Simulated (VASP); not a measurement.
# CsCl (Pm-3m) in VASP: single point with r2SCAN+rVV10

Aim: the single point of CsCl with r2SCAN+rVV10.

Everything below comes from runs of VASP 6.6.1. Logs are shortened: lines on timing, memory, paths and dates and some standing lists are left out, and cuts for length are marked.

## (1) The crystal as given

It takes space group Pm-3m (No. 221, cubic). Conventional cell: a = 4.084 Å, b = 4.084 Å, c = 4.084 Å, α = 90.00°, β = 90.00°, γ = 90.00°. Cs (site symmetry m-3m) is surrounded by 8 Cl at 3.54 Å. Around Cl (site symmetry m-3m) lie 8 Cs at 3.54 Å.

## (2) Single point, r2SCAN+rVV10

The input, POSCAR:

```
CsCl
1.0
    4.0837871046      0.0000000000      0.0000000000
    0.0000000000      4.0837871046      0.0000000000
    0.0000000000      0.0000000000      4.0837871046
Cs Cl
1 1
Direct
    0.0000000000      0.0000000000      0.0000000000
    0.5000000000      0.5000000000      0.5000000000
```

The input, INCAR.step1:

```
SYSTEM = CsCl
ALGO = Normal ; EDIFF = 1E-4
ENCUT = 520 ; GGA = PE
ISMEAR = 0 ; LASPH = .TRUE.
LCHARG = .FALSE. ; LREAL = .FALSE.
LWAVE = .TRUE. ; NBANDS = 15
NELM = 60 ; PREC = Accurate
SIGMA = 0.02
```

The input, INCAR.step2:

```
SYSTEM = CsCl
ALGO = Normal ; BPARAM = 11.95
CPARAM = 0.0093 ; EDIFF = 1E-7
ENCUT = 520 ; ISIF = 2
ISMEAR = 0 ; ISTART = 1
IVDW_NL = 2 ; LASPH = .TRUE.
LCHARG = .FALSE. ; LMIXTAU = .TRUE.
LREAL = .FALSE. ; LUSE_VDW = .TRUE.
LWAVE = .FALSE. ; METAGGA = R2SCAN
NBANDS = 15 ; NELM = 60
PREC = Accurate ; SIGMA = 0.02
```

The input, KPOINTS:

```
k-points
0
G
  6 6 6
  0 0 0
```

Potentials or basis: VASP PAW PBE potentials, release 64 (Cs_sv, Cl).

Run with:

```bash
$ cat potpaw_PBE.64/Cs_sv/POTCAR potpaw_PBE.64/Cl/POTCAR > POTCAR
$ cp INCAR.step1 INCAR
$ mpirun -np 1 vasp_std > vasp.out
$ cp INCAR.step2 INCAR
$ mpirun -np 1 vasp_std > vasp.out
```

OUTCAR:

```text
SYSTEM = CsCl
   BPARAM = 11.95
   EDIFF = 1E-7
   ENCUT = 520
   ISIF = 2
   ISMEAR = 0
   ISTART = 1
   IVDW_NL = 2
   LASPH = .TRUE.
   LREAL = .FALSE.
   METAGGA = R2SCAN
   NELM = 60
   PREC = Accurate

 ion  position               nearest neighbor table
   1  0.000  0.000  0.000-
   2  0.500  0.500  0.500-

  LATTYP: Found a simple cubic cell.
 ALAT       =     4.0837871046

  Lattice vectors:

 A1 = (   4.0837871046,   0.0000000000,   0.0000000000)
 A2 = (   0.0000000000,   4.0837871046,   0.0000000000)
 A3 = (   0.0000000000,   0.0000000000,   4.0837871046)

Analysis of symmetry for initial positions (statically):
=====================================================================
 Subroutine PRICEL returns:
 Original cell was already a primitive cell.

 Routine SETGRP: Setting up the symmetry group for a
 simple cubic supercell.

 Subroutine GETGRP returns: Found 48 space group operations
 (whereof 48 operations were pure point group operations)
 out of a pool of 48 trial point group operations.

The static configuration has the point symmetry O_h .

Analysis of symmetry for dynamics (positions and initial velocities):
=====================================================================
 Subroutine PRICEL returns:
 Original cell was already a primitive cell.

 Routine SETGRP: Setting up the symmetry group for a
 simple cubic supercell.

 Subroutine GETGRP returns: Found 48 space group operations
 (whereof 48 operations were pure point group operations)
 out of a pool of 48 trial point group operations.

The dynamic configuration has the point symmetry O_h .

 Subroutine INISYM returns: Found 48 space group operations
 (whereof 48 operations are pure point group operations),
 and found     1 'primitive' translations

----------------------------------------------------------------------------------------

                                     Primitive cell

  volume of cell :      68.1066

  direct lattice vectors                    reciprocal lattice vectors
     4.083787105  0.000000000  0.000000000     0.244870747  0.000000000  0.000000000
     0.000000000  4.083787105  0.000000000     0.000000000  0.244870747  0.000000000
     0.000000000  0.000000000  4.083787105     0.000000000  0.000000000  0.244870747

  length of vectors
[... 84 lines left out ...]
   ISYM   =      2    0-nonsym 1-usesym 2-fastsym
   POTIM  = 0.5000    time-step for ionic-motion
   TEBEG  =    0.0;   TEEND  =   0.0 temperature during run
   PSTRESS=    0.0 pullay stress
   NELECT =      16.0000    total number of electrons
   NUPDOWN=      -1.0000    fix difference up-down
   EMIN   =  10.00;   EMAX   =-10.00  energy-range for DOS
   EFERMI =   0.00;   METHOD = LEGACY
   ISMEAR =     0;   SIGMA  =   0.02  broadening in eV -4-tet -1-fermi 0-gaus
   EFERMI_NEDOS =   21; number of points for ismear=-14 and -15
   IALGO  =     38    algorithm
   IMIX   =      4    mixing-type and parameters
     AMIX     =   0.40;   BMIX     =  1.00
     AMIX_MAG =   1.60;   BMIX_MAG =  1.00
  volume/ion in A,a.u.               =      34.05       229.80
  Fermi-wavevector in a.u.,A,eV,Ry     =   1.010148  1.908903 13.883375  1.020399
  Thomas-Fermi vector in A             =   2.143120
   LORBIT       =      0    0 simple, 1 ext, 2 COOP (PROOUT), +10 PAW based schemes
   METAGGA = R2SCAN    functional components
   LHFCALC =     F    Hartree Fock is set to
   AEXX    =    0.0000 exact exchange contribution
   IVDW_NL    =     2    kernel type
   BPARAM     =11.9500
   IVDW    =     0    specifies the selected vdW correction
   LEPSILON=     F    determine dielectric tensor
   LRPA    =     F    only Hartree local field effects (RPA)
 non-spin polarized calculation
 Gauss-broadening in eV      SIGMA  =   0.02
  energy-cutoff  :      520.00
  volume of cell :       68.11
 maximum number of plane-waves:      1856
   NGX = 15   NGY = 15   NGZ = 15

 number of electron      16.0000008 magnetization

 Free energy of the ion-electron system (eV)
  ---------------------------------------------------
  ext. energy  EPLUGINS =         0.00000000
  ---------------------------------------------------
  free energy    TOTEN  =       -34.95906522 eV

  energy without entropy =      -34.95906522  energy(sigma->0) =      -34.95906522

 E-fermi :  -0.4017     XC(G=0):  -8.8803

 val. band max:       -0.5446329871   @ k =   0.0000   0.0000   0.0000
 cond. band min:       5.2616222012   @ k =   0.0000   0.0000   0.0000
 fundamental gap:      5.8062551882
 Fermi energy:        -0.4016516558

 k-point     1 :       0.0000    0.0000    0.0000
  band No.  band energies     occupation
      1     -20.3753      2.00000
      2     -13.3169      2.00000
      3      -6.4672      2.00000
      4      -6.4672      2.00000
      5      -6.4672      2.00000
      6      -0.5446      2.00000
      7      -0.5446      2.00000
      8      -0.5446      2.00000
      9       5.2616      0.00000
     10       5.2616      0.00000
     11       5.5759      0.00000
     12      10.2915      0.00000
     13      10.2915      0.00000
     14      10.2915      0.00000
[... 329 lines left out ...]
      2     -13.1404      2.00000
      3      -7.0480      2.00000
      4      -7.0480      2.00000
      5      -7.0480      2.00000
      6      -1.7347      2.00000
      7      -1.7347      2.00000
      8      -1.7347      2.00000
      9       8.7319      0.00000
     10       8.7319      0.00000
     11       8.7319      0.00000
     12      10.8851      0.00000
     13      10.8851      0.00000
     14      10.8851      0.00000
     15      12.7890      0.00000

------------------------ aborting loop because EDIFF is reached ----------------------------------------

  FORCE on cell =-STRESS in cart. coord.  units (eV):
  Direction    XX          YY          ZZ          XY          YZ          ZX
  --------------------------------------------------------------------------------------
  -------------------------------------------------------------------------------------
  Total        0.0460019      0.0460019      0.0460019      0.0000000      0.0000000      0.0000000
  in kB        1.0821731      1.0821731      1.0821731      0.0000000      0.0000000      0.0000000
  external PRESSURE =       1.0821731 kB  Pullay stress =       0.0000000 kB

 VOLUME and BASIS-vectors are now :
 -----------------------------------------------------------------------------
  energy-cutoff  :      520.00
  volume of cell :       68.11
      direct lattice vectors                 reciprocal lattice vectors
     4.083787105  0.000000000  0.000000000     0.244870747  0.000000000  0.000000000
     0.000000000  4.083787105  0.000000000     0.000000000  0.244870747  0.000000000
     0.000000000  0.000000000  4.083787105     0.000000000  0.000000000  0.244870747

 POSITION                                       TOTAL-FORCE (eV/Angst)
 -----------------------------------------------------------------------------------
      0.00000      0.00000      0.00000         0.000000      0.000000      0.000000
      2.04189      2.04189      2.04189         0.000000      0.000000      0.000000
 -----------------------------------------------------------------------------------
    total drift:                                0.000000      0.000000     -0.000000

  FREE ENERGIE OF THE ION-ELECTRON SYSTEM (eV)
  ---------------------------------------------------
  free  energy   TOTEN  =       -34.9590652229 eV

  energy  without entropy=      -34.9590652229  energy(sigma->0) =      -34.95906522
```

OUTCAR.step1:

```text
SYSTEM = CsCl
   EDIFF = 1E-4
   ENCUT = 520
   GGA = PE
   ISMEAR = 0
   LASPH = .TRUE.
   LREAL = .FALSE.
[... 574 lines left out ...]
      0.00000      0.00000      0.00000         0.000000      0.000000      0.000000
      2.04189      2.04189      2.04189         0.000000      0.000000      0.000000
 -----------------------------------------------------------------------------------
    total drift:                                0.000000      0.000000     -0.000000

  FREE ENERGIE OF THE ION-ELECTRON SYSTEM (eV)
  ---------------------------------------------------
  free  energy   TOTEN  =        -6.5101915461 eV

  energy  without entropy=       -6.5101915461  energy(sigma->0) =       -6.51019155
```

OSZICAR.step1:

```text
N       E                     dE             d eps       ncg     rms          rms(c)
DAV:   1     0.878270540121E+02    0.87827E+02   -0.67791E+03   600   0.922E+02
DAV:   2    -0.221954397598E+00   -0.88049E+02   -0.81187E+02   844   0.164E+02
DAV:   3    -0.685614731597E+01   -0.66342E+01   -0.66099E+01   768   0.485E+01
DAV:   4    -0.691529599730E+01   -0.59149E-01   -0.59139E-01   747   0.559E+00
DAV:   5    -0.691599560837E+01   -0.69961E-03   -0.69959E-03   796   0.617E-01    0.235E+00
DAV:   6    -0.655194529576E+01    0.36405E+00   -0.40743E-01   747   0.372E+00    0.168E+00
DAV:   7    -0.650916702656E+01    0.42778E-01   -0.14764E-01   775   0.208E+00    0.111E+00
DAV:   8    -0.651038821946E+01   -0.12212E-02   -0.18082E-02   670   0.839E-01    0.209E-01
DAV:   9    -0.650997336499E+01    0.41485E-03   -0.22457E-03   789   0.260E-01    0.102E-01
DAV:  10    -0.651018256810E+01   -0.20920E-03   -0.33259E-04   691   0.127E-01    0.138E-02
DAV:  11    -0.651019154607E+01   -0.89780E-05   -0.17842E-05   342   0.302E-02
   1 F= -.65101915E+01 E0= -.65101915E+01  d E =-.185634E-20
```

It took 72 s on 1 thread of Intel Xeon Platinum 8488C (Sapphire Rapids), shared host; peak memory 0.28 GiB.

What came out:

- Free energy: -34.9591 eV
- Pressure: 0.1 GPa
- Band gap on the k mesh: 5.81 eV, direct

Levels at points of the mesh, in eV from the valence-band top:
| k point | band 6 | band 7 | band 8 | band 9 | band 10 | band 11 |
| --- | --- | --- | --- | --- | --- | --- |
| (0.00, 0.00, 0.00) | 0.00 | 0.00 | 0.00 | 5.81 | 5.81 | 6.12 |
| (0.50, 0.00, 0.00) | -1.23 | -0.27 | -0.27 | 6.90 | 8.40 | 9.78 |
| (0.50, 0.50, 0.00) | -0.44 | -0.44 | -0.08 | 6.53 | 6.62 | 8.64 |
| (0.50, 0.50, 0.50) | -1.19 | -1.19 | -1.19 | 9.28 | 9.28 | 9.28 |

Caveat: the PAW data sets were made with another functional, which shifts forces and pressure a little; spin-orbit coupling is left out, which moves the levels of the heavy elements.
